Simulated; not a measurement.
## Cu interstitial in BN

Method: DFT PBE+D3(BJ), scalar-relativistic, plane waves, PAW. (420 eV cutoff, 2×2×2 k-mesh, shifted by half a step, Gaussian smearing of 0.01 eV, collinear spin)

Host crystal, relaxed:

```xyz
2
Lattice="1.2531 0.7235 3.2949 -1.2531 0.7235 3.2949 0.0000 -1.4469 3.2949" Properties=species:S:1:pos:R:3 pbc="T T T"
B     0.0000    0.0000    9.8817
N     0.0000    0.0000    3.2890
```

Supercell of 32 atoms, rows in host cell vectors: -1 3 -1; -1 -1 3; 3 -1 -1. Atoms relax at the host's cell from a start displaced at random by 0.06 Å near the defect, so other minima may exist. The cell is small, so energies carry finite-size errors of tenths of an eV. The host's Kohn–Sham gap is 4.16 eV.

Starting moments were lost in some runs.

Defect: Cu interstitial at (0.438, 0.500, 0.625) of the host cell, charge 0.

(1) Give the relaxed supercell.

## Answers

(1)
```
CELL_PARAMETERS angstrom
-5.01223 2.89381 3.29488
0.00000 -5.78762 3.29488
5.01223 2.89381 3.29488
ATOMIC_POSITIONS crystal
B 0.25533 0.75400 0.00335
B 0.51077 0.50675 0.00932
B 0.75562 0.25191 0.00333
B 0.99564 0.74426 0.24403
B 0.00323 0.00061 0.00127
B 0.23083 0.48131 0.22807
B 0.48730 0.22997 0.23060
B 0.77238 0.77039 0.51761
B 0.75553 0.00260 0.25249
B 0.98660 0.48668 0.48731
B 0.23093 0.22757 0.48203
B 0.51342 0.76156 0.76230
B 0.51053 0.00841 0.50714
B 0.77248 0.51705 0.77121
B 0.99552 0.24326 0.74481
B 0.25516 0.00254 0.75450
N 0.58266 0.07940 0.32966
N 0.84287 0.84009 0.33985
N 0.06055 0.56180 0.31140
N 0.32975 0.07572 0.57781
N 0.30117 0.29453 0.29511
N 0.61648 0.86606 0.61007
N 0.84622 0.59375 0.59440
N 0.08380 0.08158 0.83209
N 0.06041 0.31066 0.56235
N 0.34789 0.84888 0.84953
N 0.61684 0.60975 0.86713
N 0.83602 0.08311 0.08379
N 0.84290 0.33919 0.84077
N 0.08395 0.83157 0.08239
N 0.32994 0.57736 0.07658
N 0.58284 0.32919 0.08024
Cu 0.43362 0.52487 0.52603
```
Around the defect: 1 B at 2.04 Å, 1 N at 2.04 Å, 1 B at 2.20 Å, 1 B at 2.21 Å, 2 N at 2.39 Å, 2 B at 2.62 Å. The run ended with a moment of 1.00 μB, which may not be the ground spin state.

This form isn't the usual stable structure of the compound.

Wall time of the runs, where recorded: PBE+D3(BJ) single point (32 atoms), 1.3 s on 4 threads of Intel Xeon Platinum 8259CL (Skylake/Cascade Lake); PBE+D3(BJ) relaxation (2 runs, 33 atoms), 3 to 3.8 min each on 4 threads of Arm Neoverse V1. Launch command: `dft run input.yaml --threads 4 --pin off --max-ram 10240MiB --backend cpu --events-out ev --progress --plain --runs-dir out`. The times give a sense of scale, and aren't a controlled comparison. The machines were shared, so the times are rough. The program was a development build.
